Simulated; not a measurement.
# Al2O3 (C2/c): notebook

Aim: see how the results for Al2O3 move with the level of theory and the settings. Levels: PBE+D3(BJ), PBE. Tasks: relaxation of cell and atoms, single point.

Everything below comes from runs of the program. Logs are shortened: lines on timing, memory, paths and dates and some standing lists are left out, and cuts for length are marked.

### Step 1. Starting point

Symmetry: C2/c, No. 15, monoclinic system. Conventional cell: a = 8.867 Å, b = 5.740 Å, c = 5.146 Å, α = 90.00°, β = 115.17°, γ = 90.00°. Al (site symmetry 1) has 5 O at 1.78 to 2.02 Å as nearest neighbours. O (site symmetry 1) has 3 Al at 1.78 to 1.89 Å as nearest neighbours. O (site symmetry 2) has 4 Al at 1.88 to 2.02 Å as nearest neighbours.

The cell comes from a database or a generator and needn't be the stable form of this composition.

### Step 2. Relaxation of cell and atoms, PBE+D3(BJ)

Input file input.yaml:

```yaml
crystal:
  lattice:
    - [4.4334771845, -2.8698963189, 0.0]
    - [4.4334771845, 2.8698963189, 0.0]
    - [-2.1885524425, 0.0, 4.657856567]
  atoms:
    - { symbol: Al, position: [0.742024, 0.927251, 0.418957] }
    - { symbol: Al, position: [0.257976, 0.072749, 0.581043] }
    - { symbol: Al, position: [0.927251, 0.742024, 0.918957] }
    - { symbol: Al, position: [0.072749, 0.257976, 0.081043] }
    - { symbol: O, position: [0.392686, 0.180622, 0.354953] }
    - { symbol: O, position: [0.957358, 0.042642, 0.25] }
    - { symbol: O, position: [0.819378, 0.607314, 0.145047] }
    - { symbol: O, position: [0.607314, 0.819378, 0.645047] }
    - { symbol: O, position: [0.042642, 0.957358, 0.75] }
    - { symbol: O, position: [0.180622, 0.392686, 0.854953] }
hamiltonian:
  xc: pbe
  pseudopotentials: { kind: paw }
  dispersion: d3bj
kpoints:
  mp_grid: { grid: [6, 6, 6] }
scf:
  occupations: { method: fermi_dirac, width: 0.05 }
output:
  forces: true
  stress: true
  eigenvalues: true
  write_density: true
  write_potential: true
  elf: true
  volumetric_format: npy
relax:
  f_tol: 0.01
  max_steps: 40
  cell: { stress_tol: 0.05 }
```

Potentials or basis: built-in PAW.

Started as:

```console
$ dft run input.yaml --threads 4 --pin off --max-ram 11264MiB --backend cpu --events-out ev --progress --plain --runs-dir out
```

Output:

```text
Warning: RAYON_NUM_THREADS=4 ignored (pool sized by the plan → 4); use --threads N
Engine: dft, aarch64-unknown-linux-gnu
Pseudopotentials: kind: paw
Pseudopotential: Al, paw, valence charge 3, recommended cutoff 420 eV (normal), Al.paw
Pseudopotential: O, paw, valence charge 6, recommended cutoff 420 eV (normal), O.paw
Functional definition: PBE
  parameter kappa = 0.804
  parameter beta = 0.06672455060314922
  exchange = pbe_x(kappa = kappa, mu = beta*pi^2/3)
  correlation = pbe_c(beta = beta)
Crystal: 10 atoms, lattice volume = 118.530 Å³
Basis set: ecut = 420 eV, 2313 PW (Γ), exchange–correlation on 72×72×72 points (8 copies of the dense FFT grid, shifted against one another)
Bands: 34, of which v1, the nominal top of the filled ones, is band 24 counted from 1 (23 counted from 0)
Symmetry: 4 space group operations
Space group: C2/c (ITA 15), of the structure as read, at distance tolerance 4.9e-5 Å
k-points: 68 of 216
Non-local potential: Al, projectors of the file, l = 0: 2, l = 1: 2, l = 2: 1
Non-local potential: O, projectors of the file, l = 0: 2, l = 1: 2, l = 2: 1
PAW form: soft (Blöchl's): semilocal exchange-correlation on the pseudo side does not see the compensation charge
PAW one-centre angular grid: Al, 110 points (default); XC on 64 Gauss nodes
PAW one-centre angular grid: O, 110 points (default); XC on 64 Gauss nodes
Initial density: superposition of atomic densities (neutral atoms: chi_scale 0, normalization atom), corrected by the library's trained network
Initial wavefunctions: pseudopotential atomic-orbital guess
Functional: x = pbe(κ = 0.804, μ = 0.2195149727645171), c = pbe(β = 0.06672455060314922)
SCF iter   1: F=—  HF=-5570.317049 eV  |F-HF|=—  |Δ(HF+E_count)|=         —  Δρ=2.27e-3  dr2=4.17e-3  ethr=1.77e-3  ⟨swp⟩=6.8  Hψ=11913  notcnv=0  defer=36
preconditioner: auto → Resta (q_TF=auto, 2.347 Å⁻¹)  ε∞=3.2  [insulator: Δε(μ)=4.600 eV  Ē_g=15.862 eV  σ=0.050 eV  W_gap=1.00  n_scr=20 (ndim 8)  ℏωp=23.6 eV  f_vac=0.097  D(μ)=0.00/eV (n_scr^D=0)  ε∞_Penn≈3.2]
SCF iter   2: F=—  HF=-5570.319087 eV  |F-HF|=—  |Δ(HF+E_count)|=   2.04e-3  Δρ=1.18e-3  dr2=9.42e-4  ethr=8.69e-6  ⟨swp⟩=2.0  Hψ=4441  notcnv=0  defer=132
SCF iter   3: F=—  HF=-5570.319763 eV  |F-HF|=—  |Δ(HF+E_count)|=   6.75e-4  Δρ=5.53e-4  dr2=2.69e-4  ethr=1.96e-6  ⟨swp⟩=2.5  Hψ=3507  notcnv=0  defer=132
SCF iter   4: F=—  HF=-5570.320044 eV  |F-HF|=—  |Δ(HF+E_count)|=   2.81e-4  Δρ=1.06e-4  dr2=1.20e-5  ethr=5.61e-7  ⟨swp⟩=2.0  Hψ=3190  notcnv=0  defer=132
SCF iter   5: F=—  HF=-5570.320053 eV  |F-HF|=—  |Δ(HF+E_count)|=   8.96e-6  Δρ=1.91e-5  dr2=3.43e-7  ethr=2.50e-8  ⟨swp⟩=2.0  Hψ=3266  notcnv=0  defer=132
SCF iter   6: F=-5570.320054 eV  HF=-5570.320054 eV  |F-HF|=5.56e-9  |Δ(HF+E_count)|=   6.80e-7  Δρ=6.94e-6  dr2=4.67e-8  ethr=2.08e-10  ⟨swp⟩=15.7  Hψ=17848  notcnv=0
SCF 1 converged in 6 iterations: F = -5570.320054 eV  dr2 = 4.67e-8
relax step   1: F+E_penalty+E_count = -5570.32005369 eV  Δ(F+E_penalty+E_count) = +0.000e0 eV  max|allowed force component| = 3.688e-2 eV/Å  Δτ_max = 0.0000 Å  P = -1.765 GPa  Ω = 118.530 Å³  (6 SCF iters, dr2 threshold 1.00e-7 eV, accepted)
Crystal: 10 atoms, lattice volume = 117.584 Å³
Basis set: ecut = 420 eV, 2301 PW (Γ), exchange–correlation on 72×72×72 points (8 copies of the dense FFT grid, shifted against one another)
Initial density: handed on by an earlier stage of this run
Initial wavefunctions: those handed on with the density
iter 1 solved again at ethr=5.80e-6 eV; its pass at ethr=3.10e-3 eV (dr2=2.78e-3 eV) is discarded
[... 68 lines left out ...]
SCF iter   4: F=—  HF=-5570.335074 eV  |F-HF|=—  |Δ(HF+E_count)|=   5.76e-8  Δρ=7.91e-6  dr2=6.55e-8  ethr=4.53e-9  ⟨swp⟩=2.3  Hψ=3642  notcnv=0
SCF iter   5: F=-5570.335074 eV  HF=-5570.335074 eV  |F-HF|=2.64e-9  |Δ(HF+E_count)|=   7.86e-8  Δρ=1.92e-6  dr2=3.81e-9  ethr=1.25e-10  ⟨swp⟩=9.9  Hψ=14562  notcnv=0
SCF 8 converged in 5 iterations: F = -5570.335074 eV  dr2 = 3.81e-9
relax step   8: F+E_penalty+E_count = -5570.33507434 eV  Δ(F+E_penalty+E_count) = -6.347e-4 eV  max|allowed force component| = 7.488e-4 eV/Å  Δτ_max = 0.0017 Å  P = -0.009 GPa  Ω = 116.406 Å³  energy of the carried Pulay correction = +5.678e-4 eV  (5 SCF iters, dr2 threshold 6.01e-8 eV, accepted)
iter 1 solved again at ethr=2.96e-7 eV; its pass at ethr=3.10e-3 eV (dr2=1.42e-4 eV) is discarded
SCF iter   1: F=—  HF=-5570.334547 eV  |F-HF|=—  |Δ(HF+E_count)|=         —  Δρ=1.17e-5  dr2=2.32e-8  ethr=2.96e-7  ⟨swp⟩=3.1  Hψ=18656  notcnv=0
eigensolver tolerance schedule: the retry pair's looser diagonalisation over-reported the residual by 6142.93 of it (diagonalisation noise at 1.42 of the residual, at the tolerance the schedule requests for it); recorded, not acted on — ethr = c·dr2/N_el stays at c = 1.0e-1
preconditioner: auto → Resta (q_TF=auto, 2.354 Å⁻¹)  ε∞=3.2  [insulator: Δε(μ)=4.696 eV  Ē_g=15.993 eV  σ=0.050 eV  W_gap=1.00  n_scr=20 (ndim 8)  ℏωp=23.8 eV  f_vac=0.090  D(μ)=0.00/eV (n_scr^D=0)  ε∞_Penn≈3.2]
SCF iter   2: F=—  HF=-5570.334518 eV  |F-HF|=—  |Δ(HF+E_count)|=   2.90e-5  Δρ=5.70e-6  dr2=7.06e-9  ethr=4.83e-11  ⟨swp⟩=3.0  Hψ=5070  notcnv=0
SCF iter   3: F=—  HF=-5570.334518 eV  |F-HF|=—  |Δ(HF+E_count)|=   1.57e-8  Δρ=1.83e-6  dr2=1.74e-9  ethr=1.47e-11  ⟨swp⟩=2.0  Hψ=3580  notcnv=0
SCF iter   4: F=—  HF=-5570.334518 eV  |F-HF|=—  |Δ(HF+E_count)|=  9.50e-10  Δρ=5.07e-7  dr2=1.86e-10  ethr=3.63e-12  ⟨swp⟩=2.0  Hψ=3531  notcnv=0
SCF iter   5: F=-5570.334518 eV  HF=-5570.334518 eV  |F-HF|=4.18e-11  |Δ(HF+E_count)|=  1.62e-10  Δρ=1.40e-7  dr2=2.38e-11  ethr=1.00e-12  ⟨swp⟩=8.0  Hψ=11312  notcnv=0
SCF 9 converged in 5 iterations: F = -5570.334518 eV  dr2 = 2.38e-11
relax step   9: F+E_penalty+E_count = -5570.33451766 eV  Δ(F+E_penalty+E_count) = +5.567e-4 eV  max|allowed force component| = 7.399e-4 eV/Å  Δτ_max = 0.0000 Å  P = -0.014 GPa  Ω = 116.406 Å³  stress off target by 2.62e-2 GPa  SCF on the basis re-selected at this cell (its energy is not comparable with the rows above)  (5 SCF iters)
basis re-selected at this cell: Δ(F+E_penalty+E_count) = +5.567e-4 eV, ΔP = -0.005 GPa vs the last step (what re-selecting the basis moved, of the pressure what is left beyond the Pulay correction that the steps carried, after the strain that the cell walked since its last selection, with what the two solves' SCF thresholds leave and, on support functions, any second-order correction that the steps lacked; it is no measure of the basis error at this ecutwfc). This SCF's stress stands 2.62e-2 GPa from its target on what of the cell is left free (relax.cell.stress_tol is 5.00e-2 GPa) and its largest allowed force component is 7.40e-4 eV/Å (relax.f_tol is 1.00e-2 eV/Å): within both
SCF converged after 5 iterations
Free energy (F): -5570.334518 eV
Harris-Foulkes:  -5570.334518 eV  (|F-HF|=4.18e-11)
Internal energy: -5570.334518 eV  (E = F + TS)
E sigma→0 (E₀):  -5570.334518 eV
Fermi energy:    6.180763 eV
--- Per-component energies (eV) ---
  E_band       = -117.139553
  E_kinetic    = 1174.687219
  E_local      = -2736.703507  (includes V_loc(G=0)·N_el)
  E_nonlocal   = 325.653981
  E_hartree    = 1022.260276
  E_xc         = -610.085420
  E_vxc        = -691.839805  (∫ρ·V_xc dr)
  E_paw        = -2821.972100  (= ΣΔE_a)
  E_vpaw       = -233.472966  (= ΣTr[D̂ρ^β])
  E_aug_tail   = 0.015076  (compensation charges beyond the density's cutoff)
  E_ewald      = -1922.503802
  E_disp       = -1.686240  (pairwise vdW)
  E_smearing   = -0.000000  (= −TS)
  E_closure    = -0.000000  (closes the sum)
  Σ components = -5570.334518   (vs F -5570.334518, Δ=0.00e0)
--- Forces (eV/Å), atoms counted from 1 ---
  atom   1  Al     0.00073988    -0.00072434    -0.00029995
  atom   2  Al    -0.00073988     0.00072434     0.00029995
  atom   3  Al     0.00073988     0.00072434    -0.00029995
  atom   4  Al    -0.00073988    -0.00072434     0.00029995
  atom   5  O      0.00023299     0.00035613    -0.00028900
  atom   6  O     -0.00000000     0.00000585    -0.00000000
  atom   7  O     -0.00023299     0.00035613     0.00028900
  atom   8  O     -0.00023299    -0.00035613     0.00028900
  atom   9  O      0.00000000    -0.00000585     0.00000000
  atom  10  O      0.00023299    -0.00035613    -0.00028900
  max |Σ_I F_I| component: 5.42e-20 eV/Å
--- Stress (GPa, compression-positive) ---
       -0.019709       0.000000      -0.006714
        0.000000      -0.004036      -0.000000
       -0.006727      -0.000000      -0.019294
  P = ⅓ Tr σ = -0.0143 GPa (-0.143 kbar)
--- Band table (eV; the first three rows and the last of 68) ---
  k-point 0: bands = ["-14.8037", "-13.2954", "-13.0812", "-12.9657", "-12.6504", "-12.2464", "-2.6125", "-2.3800", "-1.1539", "-0.7798", "-0.3120", "0.0477", "0.7519", "1.0553", "1.0693", "1.9014", "2.1861", "2.3820", "2.7535", "2.8032", "3.1305", "3.1339", "3.6940", "3.7701", "8.4664", "12.2952", "13.1746", "13.2170", "13.4865", "13.6799", "13.8703", "14.3190", "15.4405", "15.5997"]
  k-point 1: bands = ["-14.7224", "-13.4355", "-13.0876", "-12.9686", "-12.6044", "-12.2592", "-2.4245", "-2.3623", "-1.2031", "-0.7730", "-0.1945", "-0.0261", "0.7802", "1.0292", "1.4411", "1.8196", "1.9228", "2.2190", "2.5085", "2.8986", "3.1140", "3.1423", "3.6361", "3.7111", "8.8968", "12.3525", "12.7974", "12.9866", "13.3222", "13.4612", "14.3385", "14.8320", "15.3835", "15.8874"]
  k-point 2: bands = ["-14.4907", "-13.7623", "-13.0855", "-13.0036", "-12.4996", "-12.3043", "-2.3047", "-2.1490", "-1.1028", "-0.5323", "-0.1580", "0.1003", "0.4415", "1.0830", "1.3134", "1.8084", "1.9869", "1.9894", "2.2120", "2.8338", "3.0880", "3.1953", "3.5469", "3.5511", "9.8829", "11.9311", "12.2632", "12.5022", "13.4832", "13.8704", "14.8116", "15.1602", "15.5027", "15.6455"]
  k-point 67: bands = ["-13.9539", "-13.9539", "-13.2088", "-13.2088", "-12.5092", "-12.5092", "-1.4617", "-1.4617", "-0.8787", "-0.8787", "-0.1241", "-0.1241", "0.9833", "0.9833", "1.4825", "1.4825", "1.8952", "1.8952", "2.0121", "2.0121", "2.9972", "2.9972", "3.1443", "3.1443", "11.6040", "11.6040", "12.8705", "12.8705", "14.0887", "14.0887", "14.6107", "14.6107", "15.2918", "15.2918"]
--- Relaxed structure (7 steps of the walk, 7 accepted, 2 SCFs on fresh bases) ---
  F+E_penalty+E_count = -5570.33451766 eV   max|allowed force component| = 7.399e-4 eV/Å   (the final SCF, on the basis selected at the relaxed cell)
  cell:  # Å, volume = 116.4063 Å³
    - [4.376063379096775, -2.865072714962119, -0.005227206594975145]
    - [4.376063379096775, 2.865072714962119, -0.005227206594975145]
    - [-2.16570230901174, 0.0, 4.644821188389694]
  atoms:
    - { symbol: Al, position: [0.7423959327030321, 0.9248972492090555, 0.4182601165592357] }
    - { symbol: Al, position: [0.25760406729696783, 0.07510275079094442, 0.5817398834407642] }
    - { symbol: Al, position: [0.9248972492090555, 0.7423959327030321, 0.9182601165592356] }
    - { symbol: Al, position: [0.07510275079094443, 0.25760406729696783, 0.0817398834407643] }
    - { symbol: O, position: [0.39622974599640337, 0.18300213575578828, 0.35603692330213876] }
    - { symbol: O, position: [0.9569601366979147, 0.04303986330208521, 0.24999999999999997] }
    - { symbol: O, position: [0.8169978642442118, 0.6037702540035966, 0.1439630766978612] }
    - { symbol: O, position: [0.6037702540035965, 0.8169978642442116, 0.643963076697861] }
    - { symbol: O, position: [0.04303986330208526, 0.9569601366979147, 0.75] }
    - { symbol: O, position: [0.1830021357557883, 0.39622974599640337, 0.8560369233021389] }
```

Run time: 42 s. Hardware: 4 threads of Arm Neoverse V1, shared host; peak memory 0.56 GiB.

Results:

| Quantity | Value |
| --- | --- |
| Free energy | -5570.3345 eV |
| Relaxed volume | 11.64 Å³/atom |
| Relaxed cell | a = 5.231 Å, b = 5.231 Å, c = 5.125 Å, α = 110.76°, β = 110.76°, γ = 66.43° |
| Space group after relaxing (to 0.05 Å) | C2/c (No. 15) |
| Energy gained by relaxing | 1.4 meV/atom |
| Ionic steps | 9 |
| Pressure after relaxing | 0.0 GPa |
| Band gap on the k mesh | 4.70 eV, direct |

Step by step:
```tsv
step	energy change (eV)	largest force (eV/Å)	volume (Å³)
1	0.0000	0.0518	118.53
2	-0.0133	0.0447	117.58
3	-0.0212	0.0213	116.56
4	-0.0213	0.0143	116.57
5	-0.0216	0.0090	116.51
6	-0.0215	0.0016	116.54
7	-0.0144	0.0017	116.54
8	-0.0150	0.0011	116.41
9	-0.0145	0.0011	116.41
```

Final structure:
```yaml
crystal:
  lattice:
    - [4.37606, -2.86507, -0.00523]
    - [4.37606, 2.86507, -0.00523]
    - [-2.16570, 0.00000, 4.64482]
  atoms:
    - { symbol: Al, position: [0.74240, 0.92490, 0.41826] }
    - { symbol: Al, position: [0.25760, 0.07510, 0.58174] }
    - { symbol: Al, position: [0.92490, 0.74240, 0.91826] }
    - { symbol: Al, position: [0.07510, 0.25760, 0.08174] }
    - { symbol: O, position: [0.39623, 0.18300, 0.35604] }
    - { symbol: O, position: [0.95696, 0.04304, 0.25000] }
    - { symbol: O, position: [0.81700, 0.60377, 0.14396] }
    - { symbol: O, position: [0.60377, 0.81700, 0.64396] }
    - { symbol: O, position: [0.04304, 0.95696, 0.75000] }
    - { symbol: O, position: [0.18300, 0.39623, 0.85604] }
```

Levels at points of the mesh, in eV from the valence-band top:
| k point | band 21 | band 22 | band 23 | band 24 | band 25 | band 26 | band 27 | band 28 |
| --- | --- | --- | --- | --- | --- | --- | --- | --- |
| (0.00, 0.00, 0.00) | -0.64 | -0.64 | -0.08 | 0.00 | 4.70 | 8.53 | 9.40 | 9.45 |
| (0.00, 0.00, -0.50) | -0.52 | -0.52 | -0.35 | -0.35 | 7.22 | 7.22 | 8.40 | 8.40 |
| (0.00, -0.50, 0.00) | -0.97 | -0.71 | -0.59 | -0.31 | 6.74 | 7.73 | 8.78 | 8.82 |
| (0.00, -0.50, -0.50) | -0.99 | -0.53 | -0.29 | -0.25 | 7.57 | 8.04 | 8.51 | 9.30 |
| (-0.50, -0.50, 0.00) | -0.99 | -0.49 | -0.33 | -0.28 | 7.47 | 7.66 | 8.70 | 9.64 |
| (-0.50, -0.50, -0.50) | -0.77 | -0.77 | -0.63 | -0.63 | 7.83 | 7.83 | 9.10 | 9.10 |

Caveat: the plane-wave basis is chosen anew once the cell has moved, so the energies of steps on either side of that aren't comparable; the pressure holds a Pulay correction of +0.6 GPa for the finite cutoff.

### Step 3. Single point, PBE

input.yaml: that of step 2 with these lines changed.

```diff
@@ -19,3 +19,2 @@
   pseudopotentials: { kind: paw }
-  dispersion: d3bj
 kpoints:
@@ -24,2 +23,4 @@
   occupations: { method: fermi_dirac, width: 0.05 }
+basis:
+  ecutwfc: "600 eV"
 output:
@@ -28,9 +29 @@
   eigenvalues: true
-  write_density: true
-  write_potential: true
-  elf: true
-  volumetric_format: npy
-relax:
-  f_tol: 0.01
-  max_steps: 40
-  cell: { stress_tol: 0.05 }
```

Potentials or basis: built-in PAW.

Started as:

```console
$ dft run input.yaml --threads 4 --pin off --max-ram 11264MiB --backend cpu --events-out ev --progress --plain --runs-dir out
```

Run time: 7.4 s. Hardware: 4 threads of Arm Neoverse V1, shared host; peak memory 0.71 GiB.

The run converged. Its results:

| Item | Value |
| --- | --- |
| Free energy | -5568.7035 eV |
| Pressure | 0.7 GPa |
| Largest force | 0.048 eV/Å |
| Band gap on the k mesh | 4.60 eV, direct |

Forces in eV/Å, atoms in the order of the input:
```
Al   0.008 -0.039  0.019
Al  -0.008  0.039 -0.019
Al   0.008  0.039  0.019
Al  -0.008 -0.039 -0.019
O    0.031 -0.032 -0.019
O    0.000 -0.009  0.000
O   -0.031 -0.032  0.019
O   -0.031  0.032  0.019
O    0.000  0.009  0.000
O    0.031  0.032 -0.019
```

Stress tensor (GPa, compression positive):
```
0.49 0.00 0.16
0.00 0.62 0.00
0.15 0.00 0.86
```

Levels at points of the mesh, in eV from the valence-band top:
| k point | band 22 | band 23 | band 24 | band 25 | band 26 | band 27 |
| --- | --- | --- | --- | --- | --- | --- |
| (0.00, 0.00, 0.00) | -0.60 | -0.09 | 0.00 | 4.60 | 8.39 | 9.30 |
| (0.00, 0.00, -0.50) | -0.48 | -0.37 | -0.37 | 7.11 | 7.11 | 8.33 |
| (0.00, -0.50, 0.00) | -0.71 | -0.58 | -0.31 | 6.62 | 7.66 | 8.72 |
| (0.00, -0.50, -0.50) | -0.52 | -0.29 | -0.24 | 7.46 | 7.98 | 8.43 |
| (-0.50, -0.50, 0.00) | -0.49 | -0.31 | -0.26 | 7.41 | 7.51 | 8.70 |
| (-0.50, -0.50, -0.50) | -0.76 | -0.60 | -0.60 | 7.71 | 7.71 | 9.08 |

A k mesh can miss the band edges. As with any semilocal functional, this PBE gap is likely too small.

(Continued in part 2 of 2.)
